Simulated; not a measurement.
The system is SiO2.

```
Si O
1.0
     4.91497    0.00000    0.00000
    -2.45748    4.25649    0.00000
     0.00000    0.00000    5.43130
Si O
3 6
Direct
  0.46891 0.00000 0.33333
  0.00000 0.46891 0.66667
  0.53109 0.53109 0.00000
  0.85583 0.58661 0.88178
  0.73078 0.14417 0.54844
  0.41339 0.26922 0.21511
  0.14417 0.73078 0.45156
  0.58661 0.85583 0.11822
  0.26922 0.41339 0.78489
```

The cell comes from a database or a generator and needn't be the stable form of this composition.

- Program: an electronic-structure code
- Task: relaxation of cell and atoms
- Functional: PBEsol
- Dispersion: D3(BJ)
- Potentials or basis: built-in PAW
- Cutoff: 420 eV (not typed: the program's choice for these potentials)
- k mesh: 6 × 6 × 5
- Occupations: fermi-dirac, width 0.05 eV
- Spin: no spin polarisation

At the start: volume 12.63 Å³/atom.

**Question.** Where does the relaxation end?

**Answer.** It ends after 9 steps and the volume is 12.31 Å³/atom (-2.5 %); space group P3_121 (No. 152, to 0.05 Å).

Step by step:
```tsv
step	energy change (eV)	largest force (eV/Å)	volume (Å³)
1	0.0000	0.1805	113.63
2	-0.0032	0.1403	113.73
3	-0.0121	0.0309	113.37
4	-0.0176	0.0330	112.69
5	-0.0273	0.0119	111.24
6	-0.0277	0.0008	111.16
7	-0.0185	0.0008	111.16
8	-0.0202	0.0003	110.79
9	-0.0191	0.0004	110.79
```

Final structure:
```
CELL_PARAMETERS angstrom
4.87479 0.00000 0.00000
-2.43740 4.22169 0.00000
0.00000 0.00000 5.38358
ATOMIC_POSITIONS crystal
Si 0.46387 0.00000 0.33333
Si 0.00000 0.46387 0.66667
Si 0.53613 0.53613 0.00000
O 0.86856 0.59073 0.88984
O 0.72217 0.13144 0.55651
O 0.40927 0.27783 0.22317
O 0.13144 0.72217 0.44349
O 0.59073 0.86856 0.11016
O 0.27783 0.40927 0.77683
```

Caveat: the plane-wave basis is chosen anew once the cell has moved, so the energies of steps on either side of that aren't comparable; the pressure holds a Pulay correction of +0.7 GPa for the finite cutoff; the PAW data sets come from PBE, with cores solved anew for the run's functional, which leaves a small shift of forces and pressure.

Run time: the PBEsol+D3(BJ) cell relaxation behind this (9 atoms in its input) took 28 s of wall time on 4 threads of Arm Neoverse V1, with a peak memory of 0.43 GiB. Command: `dft run input.yaml --threads 4 --pin off --max-ram 11264MiB --backend cpu --events-out ev --progress --plain --runs-dir out`. The host was shared, so the time is rough. The program was a development build.
